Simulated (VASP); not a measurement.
# Si7Ge (P-43m) in VASP: a series of runs

The runs below take Si7Ge through single point, relaxation of cell and atoms, with PBE.

Everything below comes from runs of VASP 6.6.1. Logs are shortened: lines on timing, memory, paths and dates and some standing lists are left out, and cuts for length are marked.

## (1) Starting point

Symmetry: P-43m, No. 215, cubic system. Conventional cell: a = 5.501 Å, b = 5.501 Å, c = 5.501 Å, α = 90.00°, β = 90.00°, γ = 90.00°. Si (site symmetry 3m) is surrounded by 3 Si at 2.37 Å and 1 Ge at 2.41 Å. Around Si (site symmetry -42m) lie 4 Si at 2.37 Å. Around Ge (site symmetry -43m) lie 4 Si at 2.41 Å.

The cell comes from a database or a generator and needn't be the stable form of this composition.

## (2) Single point, PBE

File INCAR:

```
SYSTEM = Si7Ge
PREC = Accurate ; ENCUT = 520
EDIFF = 1E-6 ; ISMEAR = 0
SIGMA = 0.02 ; LREAL = .FALSE.
LASPH = .TRUE. ; NELM = 100
ALGO = Fast ; ISIF = 2
LWAVE = .FALSE. ; LCHARG = .TRUE.
GGA = PE ; LELF = .TRUE.
LVHAR = .TRUE. ; NBANDS = 31
```

File KPOINTS:

```
regular mesh
0
G
  8 8 8
  0 0 0
```

File POSCAR:

```
Si7Ge
1.0
    5.5007066740      0.0000000000      0.0000000000
    0.0000000000      5.5007066740      0.0000000000
    0.0000000000      0.0000000000      5.5007066740
Si Ge
7 1
Direct
    0.2528964938      0.2528964938      0.2528964938
    0.0000000000      0.5000000000      0.5000000000
    0.5000000000      0.5000000000      0.0000000000
    0.5000000000      0.0000000000      0.5000000000
    0.7471035062      0.2528964938      0.7471035062
    0.7471035062      0.7471035062      0.2528964938
    0.2528964938      0.7471035062      0.7471035062
    0.0000000000      0.0000000000      0.0000000000
```

Potentials or basis: VASP PAW PBE potentials, release 64 (Si, Ge_d).

Started as:

```console
> cat potpaw_PBE.64/Si/POTCAR potpaw_PBE.64/Ge_d/POTCAR > POTCAR
> mpirun -np 1 vasp_std > vasp.out
```

OUTCAR:

```text
SYSTEM = Si7Ge
   PREC = Accurate
   ENCUT = 520
   EDIFF = 1E-6
   ISMEAR = 0
   LREAL = .FALSE.
   LASPH = .TRUE.
   NELM = 100
   ISIF = 2
   GGA = PE

 ion  position               nearest neighbor table
   1  0.253  0.253  0.253-   2 2.37   3 2.37   4 2.37   8 2.41
   2  0.000  0.500  0.500-   1 2.37   5 2.37   6 2.37   7 2.37
   3  0.500  0.500  0.000-   1 2.37   5 2.37   6 2.37   7 2.37
   4  0.500  0.000  0.500-   1 2.37   5 2.37   6 2.37   7 2.37
   5  0.747  0.253  0.747-   2 2.37   3 2.37   4 2.37   8 2.41
   6  0.747  0.747  0.253-   2 2.37   3 2.37   4 2.37   8 2.41
   7  0.253  0.747  0.747-   2 2.37   3 2.37   4 2.37   8 2.41
   8  0.000  0.000  0.000-   1 2.41   5 2.41   6 2.41   7 2.41

  LATTYP: Found a simple cubic cell.
 ALAT       =     5.5007066740

  Lattice vectors:

 A1 = (   5.5007066740,   0.0000000000,   0.0000000000)
 A2 = (   0.0000000000,   5.5007066740,   0.0000000000)
 A3 = (   0.0000000000,   0.0000000000,   5.5007066740)

Analysis of symmetry for initial positions (statically):
=====================================================================
 Subroutine PRICEL returns:
 Original cell was already a primitive cell.

 Routine SETGRP: Setting up the symmetry group for a
 simple cubic supercell.

 Subroutine GETGRP returns: Found 24 space group operations
 (whereof 24 operations were pure point group operations)
 out of a pool of 48 trial point group operations.

The static configuration has the point symmetry T_d .

Analysis of symmetry for dynamics (positions and initial velocities):
=====================================================================
 Subroutine PRICEL returns:
 Original cell was already a primitive cell.

 Routine SETGRP: Setting up the symmetry group for a
 simple cubic supercell.

 Subroutine GETGRP returns: Found 24 space group operations
 (whereof 24 operations were pure point group operations)
 out of a pool of 48 trial point group operations.

The dynamic configuration has the point symmetry T_d .

 Subroutine INISYM returns: Found 24 space group operations
 (whereof 24 operations are pure point group operations),
 and found     1 'primitive' translations

----------------------------------------------------------------------------------------

                                     Primitive cell

  volume of cell :     166.4391

  direct lattice vectors                    reciprocal lattice vectors
     5.500706674  0.000000000  0.000000000     0.181794824  0.000000000  0.000000000
     0.000000000  5.500706674  0.000000000     0.000000000  0.181794824  0.000000000
     0.000000000  0.000000000  5.500706674     0.000000000  0.000000000  0.181794824

  length of vectors
     5.500706674  5.500706674  5.500706674     0.181794824  0.181794824  0.181794824

  position of ions in fractional coordinates (direct lattice)
     0.252896494  0.252896494  0.252896494
     0.000000000  0.500000000  0.500000000
     0.500000000  0.500000000  0.000000000
     0.500000000  0.000000000  0.500000000
     0.747103506  0.252896494  0.747103506
     0.747103506  0.747103506  0.252896494
     0.252896494  0.747103506  0.747103506
     0.000000000  0.000000000  0.000000000

  ion indices of the primitive-cell ions
   primitive index   ion index
                 1           1
                 2           2
                 3           3
                 4           4
                 5           5
                 6           6
                 7           7
                 8           8

----------------------------------------------------------------------------------------

 KPOINTS: regular mesh

Automatic generation of k-mesh.
 Grid dimensions read from file:
 generate k-points for:    8    8    8

 Generating k-lattice:

  Cartesian coordinates                     Fractional coordinates (reciprocal lattice)
     0.022724353  0.000000000  0.000000000     0.125000000  0.000000000  0.000000000
     0.000000000  0.022724353  0.000000000     0.000000000  0.125000000  0.000000000
     0.000000000  0.000000000  0.022724353     0.000000000  0.000000000  0.125000000

  Length of vectors
     0.022724353  0.022724353  0.022724353

  Shift w.r.t. Gamma in fractional coordinates (k-lattice)
     0.000000000  0.000000000  0.000000000

 Subroutine IBZKPT returns following result:
 ===========================================

 Found     35 irreducible k-points:

 Following reciprocal coordinates:
            Coordinates               Weight
  0.000000  0.000000  0.000000      1.000000
  0.125000  0.000000  0.000000      6.000000
  0.250000  0.000000  0.000000      6.000000
  0.375000  0.000000  0.000000      6.000000
  0.500000  0.000000  0.000000      3.000000
  0.125000  0.125000  0.000000     12.000000
[... 16 lines left out ...]
  0.375000  0.375000  0.125000     24.000000
  0.500000  0.375000  0.125000     24.000000
 [... further k-points ...]
   k-points           NKPTS =     35   k-points in BZ     NKDIM =     35   number of bands    NBANDS=     31
   number of dos      NEDOS =    301   number of ions     NIONS =      8
   total plane-waves  NPLWV =  74088
   dimension x,y,z NGX =    42 NGY =   42 NGZ =   42
   dimension x,y,z NGXF=    84 NGYF=   84 NGZF=   84
   ions per type =               7   1
   NGX,Y,Z   is equivalent  to a cutoff of  12.69, 12.69, 12.69 a.u.
   NGXF,Y,Z  is equivalent  to a cutoff of  25.39, 25.39, 25.39 a.u.
 SYSTEM =  Si7Ge
   PREC   = accura    normal or accurate (medium, high low for compatibility)
   ISTART =      0    job   : 0-new  1-cont  2-samecut
   ICHARG =      2    charge: 1-file 2-atom 10-const
   ISPIN  =      1    spin polarized calculation?
   LNONCOLLINEAR =      F non collinear calculations
   LSORBIT =      F    spin-orbit coupling
   LASPH  =      T    aspherical Exc in radial PAW
   ENCUT  =  520.0 eV  38.22 Ry    6.18 a.u.  10.23 10.23 10.23*2*pi/ulx,y,z
   NELM   =    100;   NELMIN=  2; NELMDL= -5     # of ELM steps
   EDIFF  = 0.1E-05   stopping-criterion for ELM
[... 8 lines left out ...]
   TEBEG  =    0.0;   TEEND  =   0.0 temperature during run
   PSTRESS=    0.0 pullay stress
   NELECT =      42.0000    total number of electrons
   NUPDOWN=      -1.0000    fix difference up-down
   EMIN   =  10.00;   EMAX   =-10.00  energy-range for DOS
   EFERMI =   0.00;   METHOD = LEGACY
   ISMEAR =     0;   SIGMA  =   0.02  broadening in eV -4-tet -1-fermi 0-gaus
   EFERMI_NEDOS =   21; number of points for ismear=-14 and -15
   IALGO  =     68    algorithm
   IMIX   =      4    mixing-type and parameters
     AMIX     =   0.40;   BMIX     =  1.00
     AMIX_MAG =   1.60;   BMIX_MAG =  1.00
  volume/ion in A,a.u.               =      20.80       140.40
  Fermi-wavevector in a.u.,A,eV,Ry     =   1.034521  1.954962 14.561422  1.070234
  Thomas-Fermi vector in A             =   2.168821
   LORBIT       =      0    0 simple, 1 ext, 2 COOP (PROOUT), +10 PAW based schemes
   GGA     = PE    functional components
   LHFCALC =     F    Hartree Fock is set to
   AEXX    =    0.0000 exact exchange contribution
   IVDW    =     0    specifies the selected vdW correction
   LEPSILON=     F    determine dielectric tensor
   LRPA    =     F    only Hartree local field effects (RPA)
 non-spin polarized calculation
 RMM-DIIS sequential band-by-band and
 Gauss-broadening in eV      SIGMA  =   0.02
  energy-cutoff  :      520.00
  volume of cell :      166.44
 maximum number of plane-waves:      4524
 NGX is ok and might be reduce to    42
   NGX = 21   NGY = 21   NGZ = 21

 number of electron      42.0000025 magnetization

 Free energy of the ion-electron system (eV)
  ---------------------------------------------------
  ext. energy  EPLUGINS =         0.00000000
  ---------------------------------------------------
  free energy    TOTEN  =       -42.43295215 eV

  energy without entropy =      -42.43295215  energy(sigma->0) =      -42.43295215

 E-fermi :   5.5949     XC(G=0):  -9.3938

 val. band max:        5.4809493831   @ k =   0.0000   0.0000   0.0000
 cond. band min:       5.9021388035   @ k =   0.0000   0.0000   0.0000
 fundamental gap:      0.4211894204
 Fermi energy:         5.5948725336

 k-point     1 :       0.0000    0.0000    0.0000
  band No.  band energies     occupation
      1     -18.6422      2.00000
      2     -18.6422      2.00000
      3     -18.6422      2.00000
      4     -18.6184      2.00000
      5     -18.6184      2.00000
      6      -6.4336      2.00000
[... 23 lines left out ...]
     30       8.0474      0.00000
     31       8.1733      0.00000

 k-point     2 :       0.1250    0.0000    0.0000
  band No.  band energies     occupation
      1     -18.6422      2.00000
      2     -18.6422      2.00000
      3     -18.6422      2.00000
      4     -18.6184      2.00000
      5     -18.6184      2.00000
      6      -6.3675      2.00000
[... 23 lines left out ...]
     30       8.3890      0.00000
     31       8.6316      0.00000

 k-point     3 :       0.2500    0.0000    0.0000
  band No.  band energies     occupation
      1     -18.6423      2.00000
      2     -18.6423      2.00000
      3     -18.6422      2.00000
      4     -18.6184      2.00000
      5     -18.6183      2.00000
      6      -6.1701      2.00000
[... 23 lines left out ...]
     30       9.1716      0.00000
     31       9.3837      0.00000

 k-point     4 :       0.3750    0.0000    0.0000
  band No.  band energies     occupation
      1     -18.6423      2.00000
      2     -18.6423      2.00000
      3     -18.6422      2.00000
      4     -18.6184      2.00000
      5     -18.6183      2.00000
      6      -5.8451      2.00000
[... 23 lines left out ...]
     30      10.1377      0.00000
     31      10.1378      0.00000

 k-point     5 :       0.5000    0.0000    0.0000
  band No.  band energies     occupation
      1     -18.6423      2.00000
      2     -18.6423      2.00000
      3     -18.6422      2.00000
      4     -18.6184      2.00000
      5     -18.6183      2.00000
      6      -5.4694      2.00000
[... 23 lines left out ...]
     30      10.3058      0.00000
     31      10.3417      0.00000
[... 542 lines left out ...]
     30      10.0909      0.00000
     31      10.2532      0.00000

 k-point    22 :       0.5000    0.2500    0.1250
  band No.  band energies     occupation
      1     -18.6423      2.00000
      2     -18.6423      2.00000
      3     -18.6423      2.00000
      4     -18.6183      2.00000
      5     -18.6183      2.00000
      6      -5.1851      2.00000
[... 23 lines left out ...]
     30       9.9346      0.00000
     31      10.1438      0.00000

 k-point    23 :       0.3750    0.3750    0.1250
  band No.  band energies     occupation
      1     -18.6423      2.00000
      2     -18.6423      2.00000
      3     -18.6423      2.00000
      4     -18.6183      2.00000
      5     -18.6183      2.00000
      6      -5.2392      2.00000
[... 23 lines left out ...]
     30      10.4076      0.00000
     31      10.4629      0.00000

 k-point    24 :       0.5000    0.3750    0.1250
  band No.  band energies     occupation
      1     -18.6423      2.00000
      2     -18.6423      2.00000
      3     -18.6423      2.00000
      4     -18.6183      2.00000
      5     -18.6182      2.00000
      6      -4.9206      2.00000
[... 23 lines left out ...]
     30      10.1740      0.00000
     31      10.2279      0.00000

 [... further k-points ...]
[... 5 lines left out ...]
  --------------------------------------------------------------------------------------
  -------------------------------------------------------------------------------------
  Total       -0.0415463     -0.0415463     -0.0415463     -0.0000000      0.0000000      0.0000000
  in kB       -0.3999331     -0.3999331     -0.3999331     -0.0000000      0.0000000      0.0000000
  external PRESSURE =      -0.3999331 kB  Pullay stress =       0.0000000 kB

 VOLUME and BASIS-vectors are now :
 -----------------------------------------------------------------------------
  energy-cutoff  :      520.00
  volume of cell :      166.44
      direct lattice vectors                 reciprocal lattice vectors
     5.500706674  0.000000000  0.000000000     0.181794824  0.000000000  0.000000000
     0.000000000  5.500706674  0.000000000     0.000000000  0.181794824  0.000000000
     0.000000000  0.000000000  5.500706674     0.000000000  0.000000000  0.181794824

 POSITION                                       TOTAL-FORCE (eV/Angst)
 -----------------------------------------------------------------------------------
      1.39111      1.39111      1.39111         0.002934      0.002934      0.002934
      0.00000      2.75035      2.75035        -0.000000      0.000000      0.000000
      2.75035      2.75035      0.00000        -0.000000      0.000000      0.000000
      2.75035      0.00000      2.75035        -0.000000      0.000000      0.000000
      4.10960      1.39111      4.10960        -0.002934      0.002934     -0.002934
      4.10960      4.10960      1.39111        -0.002934     -0.002934      0.002934
      1.39111      4.10960      4.10960         0.002934     -0.002934     -0.002934
      0.00000      0.00000      0.00000        -0.000000      0.000000      0.000000
 -----------------------------------------------------------------------------------
    total drift:                               -0.000000     -0.000000      0.000000

  FREE ENERGIE OF THE ION-ELECTRON SYSTEM (eV)
  ---------------------------------------------------
  free  energy   TOTEN  =       -42.4329521505 eV

  energy  without entropy=      -42.4329521505  energy(sigma->0) =      -42.43295215
```

It took 2 min on 1 thread of Intel Xeon 6975P-C (Granite Rapids), shared host; peak memory 0.34 GiB.

What came out:

* Free energy: -42.4330 eV
* Pressure: 0.0 GPa
* Largest force: 0.005 eV/Å
* Band gap on the k mesh: 0.42 eV, direct

Forces in eV/Å, atoms in the order of the input:
```
Si   0.003  0.003  0.003
Si   0.000  0.000  0.000
Si   0.000  0.000  0.000
Si   0.000  0.000  0.000
Si  -0.003  0.003 -0.003
Si  -0.003 -0.003  0.003
Si   0.003 -0.003 -0.003
Ge   0.000  0.000  0.000
```

(Part 1 of 2 ends here.)
